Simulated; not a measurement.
# TiSi: random displacements

Aim: for TiSi, see what random moves of the atoms cost.

Computed with an electronic-structure code (DFT PBEsol, scalar-relativistic, plane waves, PAW, unless a step's input says otherwise).

2 further runs of the same task are left out: 2 set aside as unsound or not needed. Runs told in other sessions of the task aren't counted.

## (1) The system as given

Symmetry: Cmmm, No. 65, orthorhombic system. Conventional cell: a = 3.601 Å, b = 4.143 Å, c = 3.789 Å, α = 90.00°, β = 90.00°, γ = 90.00°. Ti (site symmetry mmm) has 8 Si at 2.61 to 2.81 Å and 4 Ti at 2.74 Å in its first shell of neighbours. Si (site symmetry mmm) is surrounded by 8 Ti at 2.61 to 2.81 Å and 4 Si at 2.74 Å.

As a file:

```cif
data_structure
_symmetry_space_group_name_H-M 'Cmmm'
_symmetry_Int_Tables_number 65
_cell_length_a 3.6008
_cell_length_b 4.1429
_cell_length_c 3.7893
_cell_angle_alpha 90.000
_cell_angle_beta 90.000
_cell_angle_gamma 90.000
_cell_volume 56.53
loop_
_atom_site_label
_atom_site_type_symbol
_atom_site_symmetry_multiplicity
_atom_site_Wyckoff_symbol
_atom_site_fract_x
_atom_site_fract_y
_atom_site_fract_z
_atom_site_occupancy
Ti1 Ti 2 b 0.00000 0.50000 0.00000 1
Si1 Si 2 d 0.00000 0.00000 0.50000 1
```

It is the result of an earlier relaxation at this level (volume 14.13 Å³/atom; gap on the mesh: none (metal)).

## (2) The reference cell

The reference gives a free energy of -12386.5610 eV, pressure 0.06 GPa, largest force 0.000 eV/Å and gap on the mesh none (metal). It was computed beforehand with the settings of the runs below.

## (3) Setting up random displacements

All atoms are moved at random with no net shift, in some cells together with a random strain.

## (4) Point rms move = 0.042 Å

The input, input.yaml:

```yaml
crystal:
  lattice:
    - [3.5874801271, 0.060924099, -0.0138482197]
    - [0.1282265918, 7.5091612797, 0.0091924397]
    - [-0.0159330973, 0.0050251389, 4.1524272989]
  atoms:
    - { symbol: Ti, position: [0.0087487779, 0.5008844638, 0.0492561957] }
    - { symbol: Ti, position: [0.4933400405, 0.4988686556, 0.5568916817] }
    - { symbol: Ti, position: [0.497703907, 0.003911401, 0.5424400986] }
    - { symbol: Ti, position: [0.0052687754, -0.0002959586, 0.0554207428] }
    - { symbol: Si, position: [-0.0161987737, 0.7491797698, 0.5539411951] }
    - { symbol: Si, position: [-0.0004868955, 0.249452596, 0.5407387717] }
    - { symbol: Si, position: [0.507102935, 0.2450811894, 0.0513926111] }
    - { symbol: Si, position: [0.5045212333, 0.752917883, 0.0559187032] }
basis:
  ecutwfc: 420
kpoints:
  mp_grid: { grid: [12, 6, 10] }
hamiltonian:
  xc: pbesol
scf:
  occupations: { method: gaussian, width: 0.15 }
output:
  forces: true
  stress: true
  eigenvalues: true
```

Command:

```sh
> dft run input.yaml --threads 2 --pin off --max-ram 5120MiB --backend cpu --events-out ev --progress --plain --runs-dir out
```

## (5) At rms move = 0.590 Å

The input, input.yaml:

```yaml
crystal:
  lattice:
    - [3.6013309777, -0.0026803848, -0.1449818983]
    - [-0.0056413901, 7.3300840616, -0.3354584265]
    - [-0.1668092177, -0.1833816962, 3.574888203]
  atoms:
    - { symbol: Ti, position: [-0.0597311889, 0.5144344931, 0.0271881778] }
    - { symbol: Ti, position: [0.5198807724, 0.4978009843, 0.5588062513] }
    - { symbol: Ti, position: [0.4116798793, -0.0791168889, 0.6222173912] }
    - { symbol: Ti, position: [-0.0629136567, -0.0800404684, -0.0605461139] }
    - { symbol: Si, position: [0.1214842455, 0.7820157211, 0.6303944656] }
    - { symbol: Si, position: [0.0393689559, 0.2662012838, 0.5707275273] }
    - { symbol: Si, position: [0.44698769, 0.3573327006, -0.0674783119] }
    - { symbol: Si, position: [0.5832433024, 0.7413721743, 0.1246906126] }
basis:
  ecutwfc: 420
kpoints:
  mp_grid: { grid: [12, 6, 10] }
hamiltonian:
  xc: pbesol
scf:
  occupations: { method: gaussian, width: 0.15 }
output:
  forces: true
  stress: true
  eigenvalues: true
```

(Steps that only read results are left out.)

What does the calculation give?

The runs gave:

| quantity | value |
| --- | --- |
| costliest cell | 4487.9 meV/atom at an rms move of 0.590 Å |

In words: The cost runs from 18.1 to 4487.9 meV/atom. Energy over the square of the rms move lies between 10.5 and 12.9 eV/Å² per atom; a harmonic solid under isotropic random moves would keep it roughly constant, while strain and close contacts change it. Where forces pass 15 eV/Å atoms stand far too close, the PAW spheres overlap strongly and those numbers are rough.

Cost: 3 of the runs behind this (PBEsol single point; inputs of 8 atoms) took 23 to 60 s of wall time each, on 2 threads of Arm Neoverse V2. The hosts were shared with other jobs. The program was a development build.
